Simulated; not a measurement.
## SiC (Moissanite 3C) under changes of volume

One of the cells (10.346 Å³/atom); the others are scaled copies at fixed shape and fractional positions:

```
CELL_PARAMETERS angstrom
0.00000 2.17900 2.17900
2.17900 0.00000 2.17900
2.17900 2.17900 0.00000
ATOMIC_POSITIONS crystal
Si 0.00000 0.00000 0.00000
C 0.75000 0.75000 0.75000
```

```yaml
Program: an electronic-structure code
Functional: r2SCAN
Potentials_or_basis: all-electron LAPW, scalar-relativistic
Cutoff: 349 eV (chosen from the basis error)
Basis_error_allowed: 0.001 eV/atom
k_mesh: 10 × 10 × 10
Occupations: fermi-dirac, width 0.05 eV
Spin: no spin polarisation
```

```tsv
volume (Å³/atom)	energy over the lowest point (meV/atom)	pressure (GPa)	gap on the mesh (eV)
9.725	28.20	15.5	1.68
9.932	?	?	?
10.139	2.75	4.5	1.71
10.346	0.00	-0.2	1.72
10.553	3.09	-4.5	1.74
10.760	11.47	-8.4	1.75
10.967	24.64	-11.9	1.76
```

What does the run at 9.932 Å³/atom give?

Energy over the lowest point 11.92 meV/atom; pressure 9.8 GPa; gap on the mesh 1.70 eV.

Worked out: A Birch-Murnaghan fit of order 3 (a polynomial in V^(-2/3)) to the other rows has its minimum at 10.34 Å³/atom with B0 = V·E''(V) = 226 GPa and B' = 3.9. It gives 11.92 meV/atom at 9.932 Å³/atom, against the run's 11.92, and -dE/dV = 9.8 GPa, against 9.8. A straight line through the other rows of the gap, of slope 0.678 eV per unit of ln V, gives 1.69 eV, against the run's 1.70.

Energies are extrapolated to zero smearing.

A mesh can miss the band edges.

Run times: 7 timed runs behind this (r2SCAN single point; inputs of 2 atoms) needed 9.6 to 10 s of wall time each (median 9.8 s), on one thread of Arm Neoverse V1. Launch command: `dft run input.yaml --threads 1 --pin off --max-ram 3072MiB --backend cpu --events-out ev --progress --plain --runs-dir out`. The hosts were shared with other jobs. The program was a development build.
